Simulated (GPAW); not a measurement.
# YN (Fm-3m) in GPAW: convergence with k mesh

Aim: find how far k mesh must go before the results for YN settle, at PBE. This setting moves, with any that are tied to it; all else stays.

All numbers are computed with GPAW 26.7.0; they aren't measurements. Logs are shortened: lines on timing, memory, paths and dates and some standing lists are left out, and cuts for length are marked. The log counts tension as positive stress, the text compression.

## 1. The structure

It takes space group Fm-3m (No. 225, cubic). The conventional cell has a = 4.877 Å, b = 4.877 Å, c = 4.877 Å, α = 90.00°, β = 90.00°, γ = 90.00°. Around Y (site symmetry m-3m) lie 6 N at 2.44 Å. N (site symmetry m-3m) has 6 Y at 2.44 Å as nearest neighbours.

## 2. With k mesh 3 × 3 × 3

File run.py:

```python
import json
import numpy as np
import spglib
from ase import Atoms
from ase.dft.bandgap import bandgap
from ase.io import read, write
from gpaw import GPAW, PW
from gpaw.response.g0w0 import G0W0

atoms = read('YN.cif')
cell, positions, numbers = spglib.find_primitive(
    (atoms.cell[:], atoms.get_scaled_positions(), atoms.numbers), symprec=1e-4)
atoms = Atoms(numbers, cell=cell, scaled_positions=positions, pbc=True)

calc = GPAW(mode=PW(650),
            xc='PBE',
            kpts={'size': (3, 3, 3), 'gamma': True},
            occupations={'name': 'fermi-dirac', 'width': 0.001},
            nbands=18,
            convergence={'density': 1e-06},
            maxiter=150,
            txt='gpaw.txt')
atoms.calc = calc
energy = atoms.get_potential_energy()
calc.write('gs.gpw')
write('result.traj', atoms)
print(f'Energy: {energy:.6f} eV')
print('Fermi level:', round(calc.get_fermi_level(), 4), 'eV')
print(f'Gap: {bandgap(calc)[0]:.4f} eV, direct: {bandgap(calc, direct=True)[0]:.4f} eV')

calc.diagonalize_full_hamiltonian(nbands=51)
calc.write('full.gpw', mode='all')

ibz = calc.get_ibz_k_points()
gap, vbm, cbm = bandgap(calc, output=None)
gap, direct, _ = bandgap(calc, direct=True, output=None)
gamma = int(np.abs(ibz).sum(1).argmin())
kpts = sorted({gamma, vbm[1], cbm[1], direct[1]})
gw = G0W0(calc='full.gpw',
          filename='gw',
          ecut=80,
          ecut_extrapolation=False,
          relbands=(-1, 1),
          kpts=kpts,
          integrate_gamma='sphere',
          nbands=47,
          ppa=True)
gw.calculate()
results = {mode: {key: np.asarray(r[key]).tolist() for key in ['f', 'eps', 'vxc', 'exx', 'sigma', 'Z', 'qp', 'sigma_eskn']}
           for mode, r in gw.all_results.items()}
json.dump({'kpts': ibz[kpts].tolist(), 'results': results}, open('gw.json', 'w'))
for mode, r in results.items():
    f, qp = np.array(r['f']), np.array(r['qp'])
    print(mode, 'quasiparticle energies (eV):')
    print(qp.round(3))
    print(mode, 'gap:', round(qp[f < 0.5].min() - qp[f > 0.5].max(), 4), 'eV')
```

File YN.cif:

```cif
data_YN
_cell_length_a 4.87700000
_cell_length_b 4.87700000
_cell_length_c 4.87700000
_cell_angle_alpha 90.00000000
_cell_angle_beta 90.00000000
_cell_angle_gamma 90.00000000
_space_group_name_H-M_alt 'Fm-3m'
_space_group_name_Hall '-F 4 2 3'
_space_group_IT_number 225
loop_
_space_group_symop_operation_xyz
'x,y,z'
'-x,-y,-z'
'-y,x,z'
'y,-x,-z'
'-x,-y,z'
'x,y,-z'
'y,-x,z'
'-y,x,-z'
'x,-y,-z'
'-x,y,z'
'-y,-x,-z'
'y,x,z'
'-x,y,-z'
'x,-y,z'
'y,x,-z'
'-y,-x,z'
'z,x,y'
'-z,-x,-y'
'z,-y,x'
'-z,y,-x'
'z,-x,-y'
'-z,x,y'
'z,y,-x'
'-z,-y,x'
'-z,x,-y'
'z,-x,y'
'-z,-y,-x'
'z,y,x'
'-z,-x,y'
'z,x,-y'
'-z,y,x'
'z,-y,-x'
'y,z,x'
'-y,-z,-x'
'x,z,-y'
'-x,-z,y'
'-y,z,-x'
'y,-z,x'
'-x,z,y'
'x,-z,-y'
'-y,-z,x'
'y,z,-x'
'-x,-z,-y'
'x,z,y'
'y,-z,-x'
'-y,z,x'
'x,-z,y'
'-x,z,-y'
'x,y+1/2,z+1/2'
'-x,-y+1/2,-z+1/2'
'-y,x+1/2,z+1/2'
'y,-x+1/2,-z+1/2'
[... 63 lines left out ...]
'-z+1/2,y,-x+1/2'
'z+1/2,-x,-y+1/2'
'-z+1/2,x,y+1/2'
'z+1/2,y,-x+1/2'
'-z+1/2,-y,x+1/2'
'-z+1/2,x,-y+1/2'
'z+1/2,-x,y+1/2'
'-z+1/2,-y,-x+1/2'
'z+1/2,y,x+1/2'
'-z+1/2,-x,y+1/2'
'z+1/2,x,-y+1/2'
'-z+1/2,y,x+1/2'
'z+1/2,-y,-x+1/2'
'y+1/2,z,x+1/2'
'-y+1/2,-z,-x+1/2'
'x+1/2,z,-y+1/2'
'-x+1/2,-z,y+1/2'
'-y+1/2,z,-x+1/2'
'y+1/2,-z,x+1/2'
'-x+1/2,z,y+1/2'
'x+1/2,-z,-y+1/2'
'-y+1/2,-z,x+1/2'
'y+1/2,z,-x+1/2'
'-x+1/2,-z,-y+1/2'
'x+1/2,z,y+1/2'
'y+1/2,-z,-x+1/2'
'-y+1/2,z,x+1/2'
'x+1/2,-z,y+1/2'
'-x+1/2,z,-y+1/2'
'x+1/2,y+1/2,z'
'-x+1/2,-y+1/2,-z'
'-y+1/2,x+1/2,z'
'y+1/2,-x+1/2,-z'
'-x+1/2,-y+1/2,z'
'x+1/2,y+1/2,-z'
'y+1/2,-x+1/2,z'
'-y+1/2,x+1/2,-z'
'x+1/2,-y+1/2,-z'
'-x+1/2,y+1/2,z'
'-y+1/2,-x+1/2,-z'
'y+1/2,x+1/2,z'
'-x+1/2,y+1/2,-z'
'x+1/2,-y+1/2,z'
'y+1/2,x+1/2,-z'
'-y+1/2,-x+1/2,z'
'z+1/2,x+1/2,y'
'-z+1/2,-x+1/2,-y'
'z+1/2,-y+1/2,x'
'-z+1/2,y+1/2,-x'
'z+1/2,-x+1/2,-y'
'-z+1/2,x+1/2,y'
'z+1/2,y+1/2,-x'
'-z+1/2,-y+1/2,x'
'-z+1/2,x+1/2,-y'
'z+1/2,-x+1/2,y'
'-z+1/2,-y+1/2,-x'
'z+1/2,y+1/2,x'
'-z+1/2,-x+1/2,y'
'z+1/2,x+1/2,-y'
'-z+1/2,y+1/2,x'
'z+1/2,-y+1/2,-x'
'y+1/2,z+1/2,x'
'-y+1/2,-z+1/2,-x'
'x+1/2,z+1/2,-y'
'-x+1/2,-z+1/2,y'
'-y+1/2,z+1/2,-x'
'y+1/2,-z+1/2,x'
'-x+1/2,z+1/2,y'
'x+1/2,-z+1/2,-y'
'-y+1/2,-z+1/2,x'
'y+1/2,z+1/2,-x'
'-x+1/2,-z+1/2,-y'
'x+1/2,z+1/2,y'
'y+1/2,-z+1/2,-x'
'-y+1/2,z+1/2,x'
'x+1/2,-z+1/2,y'
'-x+1/2,z+1/2,-y'
loop_
_atom_site_label
_atom_site_type_symbol
_atom_site_symmetry_multiplicity
_atom_site_Wyckoff_symbol
_atom_site_fract_x
_atom_site_fract_y
_atom_site_fract_z
_atom_site_occupancy
Y1 Y 4 a 0.0000000000 0.0000000000 0.0000000000 1
N1 N 4 b 0.5000000000 0.0000000000 0.0000000000 1
```

Potentials or basis: GPAW PAW data sets (gpaw-data 1.2.1), pw.

Started as:

```
$ OMP_NUM_THREADS=1 python run.py
```

Wall time 14 s (1 thread of Intel Xeon at 2.60GHz (Ice Lake), shared host); peak memory 0.3 GiB.

Results:

```yaml
Free_energy: -16.2998 eV
Band_gap_on_the_k_mesh_mean-field_level: 0.54 eV, indirect (least direct gap 1.06 eV)
Quasiparticle_gap: 1.02 eV
Least_direct_quasiparticle_gap: 1.64 eV
```

## 3. With k mesh 4 × 4 × 4

Changes to run.py since step 2:

```diff
@@ -16,3 +16,3 @@
             xc='PBE',
-            kpts={'size': (3, 3, 3), 'gamma': True},
+            kpts={'size': (4, 4, 4), 'gamma': True},
             occupations={'name': 'fermi-dirac', 'width': 0.001},
```

YN.cif is that of step 2.

Potentials or basis: GPAW PAW data sets (gpaw-data 1.2.1), pw.

Started as:

```
$ OMP_NUM_THREADS=1 python run.py
```

Run time: 32 s. Hardware: 1 thread of Intel Xeon at 2.60GHz (Ice Lake), shared host; peak memory 0.35 GiB.

It converged, with:

| Item | Value |
| --- | --- |
| Free energy | -16.4482 eV |
| Band gap on the k mesh, mean-field level | 0.12 eV, indirect (least direct gap 0.52 eV) |
| Quasiparticle gap | 0.51 eV |
| Least direct quasiparticle gap | 0.99 eV |

## 4. With k mesh 5 × 5 × 5

Changes to run.py since step 3:

```diff
@@ -16,3 +16,3 @@
             xc='PBE',
-            kpts={'size': (4, 4, 4), 'gamma': True},
+            kpts={'size': (5, 5, 5), 'gamma': True},
             occupations={'name': 'fermi-dirac', 'width': 0.001},
```

YN.cif is that of step 3.

Started as:

```
$ OMP_NUM_THREADS=1 python run.py
```

It took 58 s on 1 thread of Intel Xeon at 2.60GHz (Ice Lake), shared host; peak memory 0.43 GiB.

Results (log left out):

- Free energy: -16.4838 eV
- Band gap on the k mesh, mean-field level: 0.35 eV, indirect (least direct gap 0.80 eV)
- Quasiparticle gap: 0.80 eV
- Least direct quasiparticle gap: 1.34 eV

## 5. With k mesh 6 × 6 × 6

Changes to run.py since step 4:

```diff
@@ -16,3 +16,3 @@
             xc='PBE',
-            kpts={'size': (5, 5, 5), 'gamma': True},
+            kpts={'size': (6, 6, 6), 'gamma': True},
             occupations={'name': 'fermi-dirac', 'width': 0.001},
```

YN.cif is that of step 4.

Started as:

```
$ OMP_NUM_THREADS=1 python run.py
```

Wall time 2 min (1 thread of Intel Xeon at 2.60GHz (Ice Lake), shared host); peak memory 0.56 GiB.

The run converged. Its results:

| Item | Value |
| --- | --- |
| Free energy | -16.4975 eV |
| Band gap on the k mesh, mean-field level | 0.18 eV, indirect (least direct gap 0.57 eV) |
| Quasiparticle gap | 0.57 eV |
| Least direct quasiparticle gap | 1.05 eV |

## 6. With k mesh 7 × 7 × 7

Changes to run.py since step 5:

```diff
@@ -16,3 +16,3 @@
             xc='PBE',
-            kpts={'size': (6, 6, 6), 'gamma': True},
+            kpts={'size': (7, 7, 7), 'gamma': True},
             occupations={'name': 'fermi-dirac', 'width': 0.001},
```

YN.cif is that of step 5.

Potentials or basis: GPAW PAW data sets (gpaw-data 1.2.1), pw.

Started as:

```
$ OMP_NUM_THREADS=1 python run.py
```

gpaw.txt:

```text
__  _  _
 | _ |_)|_||  |
 |__||  | ||/\| - 26.7.0

Input parameters:
  mode=PW(ecut=650.0),
  convergence={'density': 1e-06},
  kpts=MonkhorstPack(size=(7, 7, 7), gamma=True),
  maxiter=150,
  nbands=18,
  occupations=Occupations(name='fermi-dirac', width=0.001),
  xc=XC(name='PBE')

Diagonalizing LCAO Hamiltonian
Converting LCAO to pw mode

               N

       Y

Atoms  # Å, Bohr magnetons
|   | symbol |        x |        y |        z |    initial magnetic moments |
|---|--------|----------|----------|----------|-----------------------------|
| 0 |      Y | 0.000000 | 0.000000 | 0.000000 | ( 0.0000,  0.0000,  0.0000) |
| 1 |      N | 2.438500 | 2.438500 | 2.438500 | ( 0.0000,  0.0000,  0.0000) |

Unit cell  # Å
| periodic |        x |        y |        z |  lengths |    angles |
|----------|----------|----------|----------|----------|-----------|
|      yes | 0.000000 | 2.438500 | 2.438500 | 3.448560 | 60.000000 |
|      yes | 2.438500 | 0.000000 | 2.438500 | 3.448560 | 60.000000 |
|      yes | 2.438500 | 2.438500 | 0.000000 | 3.448560 | 60.000000 |

Number of symmetries: 48
Symmetry operations  # r_c * U_cc + t_c -> r_c
|    | kind |            matrix            |
|----|------|------------------------------|
|  0 |  σ   |  1, 0, 0,  1, 0,-1,  1,-1, 0 |
|  1 |  C2  |  1, 0, 0,  1,-1, 0,  1, 0,-1 |
|  2 |  E   |  1, 0, 0,  0, 1, 0,  0, 0, 1 |
|  3 |  σ   |  1, 0, 0,  0, 0, 1,  0, 1, 0 |
|  4 |  C4  |  1, 0,-1,  1, 0, 0,  1,-1, 0 |
|  5 |  S6  |  1, 0,-1,  1,-1, 0,  1, 0, 0 |
|  6 |  σ   |  1, 0,-1,  0, 1,-1,  0, 0,-1 |
|  7 |  C3  |  1, 0,-1,  0, 0,-1,  0, 1,-1 |
|  8 |  S6  |  1,-1, 0,  1, 0, 0,  1, 0,-1 |
|  9 |  C4  |  1,-1, 0,  1, 0,-1,  1, 0, 0 |
| 10 |  C3  |  1,-1, 0,  0,-1, 1,  0,-1, 0 |
| 11 |  σ   |  1,-1, 0,  0,-1, 0,  0,-1, 1 |
| 12 |  σ   |  0, 1, 0,  1, 0, 0,  0, 0, 1 |
| 13 |  C4  |  0, 1, 0,  0, 1,-1, -1, 1, 0 |
| 14 |  C3  |  0, 1, 0,  0, 0, 1,  1, 0, 0 |
| 15 |  S6  |  0, 1, 0, -1, 1, 0,  0, 1,-1 |
| 16 |  C2  |  0, 1,-1,  1, 0,-1,  0, 0,-1 |
| 17 |  σ   |  0, 1,-1,  0, 1, 0, -1, 1, 0 |
| 18 |  S4  |  0, 1,-1,  0, 0,-1,  1, 0,-1 |
[... 124 lines left out ...]
    Using partial waves for N as LCAO basis

Reference energy: -93573.105437  # eV

eigensolver:
  PPCG
  Converge bands: occupied
  niter=2

density mixing:
  MSR1-Mixer
  Pratt-step length: 0.05
  Maximum mixing coefficient: 0.75
  Old densities: 10
  SVD Regularization: 0.005
  Good broyden scale: 1.0
  Trust region scale: 1.0
  Backstep threshold: 4.0
  History deletion threshold: 6.0
  Fourier metric: weight=20.0, sigma=0.015

occupation numbers:
  Fermi-Dirac:
    width: 0.0010  # eV

poisson solver:
  ecut: 5200.0  # eV

xc functional:
  name: PBE with 2 nearest neighbor stencil

convergence criteria:
- Maximum integral of absolute [dens]ity change: 1e-06 electrons / valence electron
- Maximum [total energy] change in last 3 cyles: 0.0005 eV / valence electron
- Maximum integral of absolute [eigenst]ate change: 4e-08 eV^2 / valence electron
maximum number of iterations: 150

SCF iterations
|iter     | |      energy | eigst |  dens |
|---------|-|-------------|-------|-------|
|iter:   1| |  -18.550479 | -0.29 |       |
|iter:   2| |  -17.868102 | -2.18 | -0.81 |
|iter:   3| |  -16.500942 | -1.27 | -0.88 |
|iter:   4| |  -16.496246 | -2.76 | -1.48 |
|iter:   5| |  -16.502604c| -3.04 | -1.67 |
|iter:   6| |  -16.502158c| -4.80 | -2.74 |
|iter:   7| |  -16.502178c| -5.82 | -3.18 |
|iter:   8| |  -16.502180c| -7.04 | -3.71 |
|iter:   9| |  -16.502180c| -7.67c| -4.59 |
|iter:  10| |  -16.502180c| -8.45c| -5.46 |
|iter:  11| |  -16.502180c| -9.46c| -6.07c|

Converged in 11 steps
Energy contributions relative to reference atoms: (reference = -93573.105437)

Energy contributions:
  Kinetic:          15.146540
  Coulomb:         -15.051679
  Zero:             -0.253078
  External:          0.000000
  Xc:              -16.343963
  Entropy:          -0.000000
  Spinorbit:         0.000000
  ----------------------------
  Free energy:     -16.502180
  Extrapolated:    -16.502180

dipole moment: (-18.174119, -18.174119, -18.174119)  # |e|*Ang

Fermi level: 8.709
Eigenvalues  # (at kpt = [0.000, 0.000, 0.000])
| band index |      eig [eV] | occ [0-2] |
|------------|---------------|-----------|
|          0 |       -32.266 |     2.000 |
|          1 |       -11.931 |     2.000 |
|          2 |       -11.931 |     2.000 |
|          3 |       -11.931 |     2.000 |
|          4 |        -4.387 |     2.000 |
|          5 |         8.526 |     2.000 |
[... 8 lines left out ...]
|         14 |        19.422 |     0.000 |
|         15 |        31.932 |     0.000 |
|        ... |               |           |
|         17 |        31.932 |     0.000 |

Gap: 0.284 eV
Transition (v -> c):
  (s=0, k=0, n=7, [0.00, 0.00, 0.00]) -> (s=0, k=16, n=8, [0.43, 0.43, 0.00])
Direct/indirect transitions are different
Direct gap: 0.701 eV
Transition at: (s=0, k=16, n=7, [0.43, 0.43, 0.00])
# Writing to gs.gpw (mode='')

Matrix size: 1110x1110
# Writing to full.gpw (mode='all')
```

It took 4 min on 1 thread of Intel Xeon at 2.60GHz (Ice Lake), shared host; peak memory 0.74 GiB.

What came out:

| Quantity | Value |
| --- | --- |
| Free energy | -16.5022 eV |
| Band gap on the k mesh, mean-field level | 0.28 eV, indirect (least direct gap 0.70 eV) |
| Quasiparticle gap | 0.71 eV |
| Least direct quasiparticle gap | 1.21 eV |

## 7. Summary

```tsv
k mesh	energy less the tightest run, at zero smearing (meV/atom)	gap on the mesh (eV)	quasiparticle gap at the points computed (eV)	SCF cycles	CPU time (s)	peak memory (GiB)
3 × 3 × 3	101.17	0.542	1.017	11	14	0.3
4 × 4 × 4	26.99	0.122	0.506	13	32	0.35
5 × 5 × 5	9.18	0.355	0.801	11	58	0.43
6 × 6 × 6	2.36	0.177	0.574	11	120	0.56
7 × 7 × 7	0.00	0.284	0.708	11	240	0.74
```

Not settled before the last step: the energy (to 1 meV/atom), the gap on the mesh (to 0.01 eV), the quasiparticle gap at the points computed (to 0.05 eV). Meshes of other sizes hit other points, so gaps and Fermi surfaces needn't settle smoothly. The tightest run that finished is the yardstick and may itself not be fully converged.

Caveats: the quasiparticle gap is taken among the few k points that were corrected; the long-wavelength limit can be off by several per cent where d states take part; an odd mesh through Γ misses points on the zone boundary, where band edges often lie.
